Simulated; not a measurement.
**How much do the gradients of K2ZrSi3O9 depend on the method?**

Cell: a Materials Project structure (computed, not necessarily an observed phase).

Space group P6_3/m (No. 176); a = 7.0301, c = 10.3645 Å, γ = 120.00°.

| site | Wyckoff | site symmetry | x | y | z |
| --- | --- | --- | --- | --- | --- |
| K | 4f | 3.. | 0.6667 | 0.3333 | 0.5571 |
| Zr | 2b | -3.. | 0.0000 | 0.0000 | 0.5000 |
| Si | 6h | m.. | 0.7406 | 0.1273 | 0.2500 |
| O13 | 12i | 1 | 0.2356 | 0.9793 | 0.8831 |
| O25 | 6h | m.. | 0.0893 | 0.6029 | 0.7500 |

One atom of each set is listed.

First run. Computed with an electronic-structure code: DFT, PBE, plane waves and PAW, scalar-relativistic, 420 eV cutoff, Γ-centred 4×4×3 k-points, Fermi–Dirac smearing 0.02 eV.

| site | V_zz (10²¹ V/m²) | η |
| --- | --- | --- |
| K | 2.39 | 0.00 |
| Zr | -1.91 | 0.00 |
| Si | 3.11 | 0.94 |
| O13 | 5.32 | 0.09 |
| O25 | 8.08 | 0.40 |

Second run. The same atoms and settings, except that the functional is r2SCAN and the cutoff is 500 eV.

**Question.** Given the first result, estimate the second.

**Answer.** 

| site | V_zz | η | change of V_zz |
| --- | --- | --- | --- |
| K | 2.58 | 0.00 | +0.19 |
| Zr | -1.69 | 0.00 | +0.22 |
| Si | 3.12 | 0.95 | +0.01 |
| O13 | 5.24 | 0.10 | -0.08 |
| O25 | 7.97 | 0.41 | -0.11 |

The largest change of V_zz is on Zr, from -1.91 to -1.69. In per cent, |V_zz| changes by +8 on K, -11 on Zr, 0 on Si, -1 on O (all sites that start above 0.5).

Without spin–orbit coupling (the program notes it for Zr) the gradients can shift by some per cent, and by up to a factor of two, as the program warns.
For the second run: At this cell the principal stresses reach 5 GPa in size with r2SCAN, which can matter for small gradients. The largest force is 0.4 eV/Å, so the atoms aren't at the calculated equilibrium and relaxing them would move these values.

Time and hardware: of two timed runs behind this (inputs of 30 atoms), the shorter took 39 s of wall time and the longer 63 s, on one thread of Intel Xeon Platinum 8488C (Sapphire Rapids). Launch command: `dft run input.yaml --threads 1 --pin off --max-ram 2560MiB --backend cpu --events-out ev --progress --plain --runs-dir out`. The hosts were shared, and the program was a development build.
